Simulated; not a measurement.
Sr4Tl2CO9, one structure, two calculations

Cell: a Materials Project structure (computed, not necessarily an observed phase), atoms as given.

Space group Imm2 (No. 44); a = 5.1299, b = 19.0862, c = 5.0833 Å.

```csv
site,Wyckoff,site symmetry,x,y,z
Sr1,4d,m..,0.5000,0.1113,0.0110
Sr2,4d,m..,0.0000,0.1134,0.5255
Tl,4d,m..,0.0000,0.2526,0.0100
C,2a,mm2,0.0000,0.0000,0.0217
O8,4d,m..,0.0000,0.1415,0.0161
O10,4d,m..,0.5000,0.2495,0.0076
O12,4d,m..,0.0000,0.6346,0.0094
O14,4c,.m.,0.7188,0.5000,0.3925
O16,2a,mm2,0.0000,0.0000,0.2772
```

One atom of each set is listed; the run and its k-mesh use a cell of 16 atoms with edges of 10.20, 10.20, 10.20 Å.

First run. Computed with an electronic-structure code: DFT, PBE, plane waves and PAW, scalar-relativistic, 420 eV cutoff, Γ-centred 6×6×6 k-points, Fermi–Dirac smearing 0.02 eV.

```csv
site,V_zz (10²¹ V/m²),η
Sr1,3.43,0.84
Sr2,-4.07,0.35
Tl,-43.2,0.07
C,2.95,0.05
O8,10.84,0.03
O10,-7.38,0.05
O12,10.91,0.02
O14,-11.73,0.93
O16,11.66,0.96
```

Second run. The same atoms and settings, except that the functional is r2SCAN and the cutoff is 500 eV.

(1) Given the first result, estimate the second.

## Answers

(1) 

| site | V_zz | η | change of V_zz |
| --- | --- | --- | --- |
| Sr1 | 3.55 | 0.86 | +0.12 |
| Sr2 | -4.27 | 0.39 | -0.20 |
| Tl | -44.5 | 0.07 | -1.32 |
| C | 3.42 | 0.05 | +0.47 |
| O8 | 11.19 | 0.03 | +0.35 |
| O10 | -7.43 | 0.05 | -0.05 |
| O12 | 11.44 | 0.02 | +0.53 |
| O14 | -12.06 | 0.97 | -0.33 |
| O16 | 12.12 | 0.90 | +0.46 |

The largest change of V_zz is on Tl, from -43.2 to -44.5. In per cent, |V_zz| changes by +3 to +5 on Sr, +3 on Tl, +16 on C, +1 to +5 on O (all sites that start above 0.5).

Spin–orbit coupling is left out, which by the program's warning shifts gradients at and beside heavy atoms such as Tl by some per cent, and by up to a factor of two.
For the first run: The largest force is 0.3 eV/Å, so the atoms aren't at the calculated equilibrium and relaxing them would move these values.
For the second run: The largest force is 0.8 eV/Å, so the atoms aren't at the calculated equilibrium and relaxing them would move these values.

Cost: of two timed runs behind this (inputs of 16 atoms), the shorter needed 2.8 min of wall time and the longer 4.6 min, on one thread of Arm Neoverse V1. Launch command: `dft run input.yaml --threads 1 --pin off --max-ram 2560MiB --backend cpu --events-out ev --progress --plain --runs-dir out`. The hosts were shared, and the program was a development build.
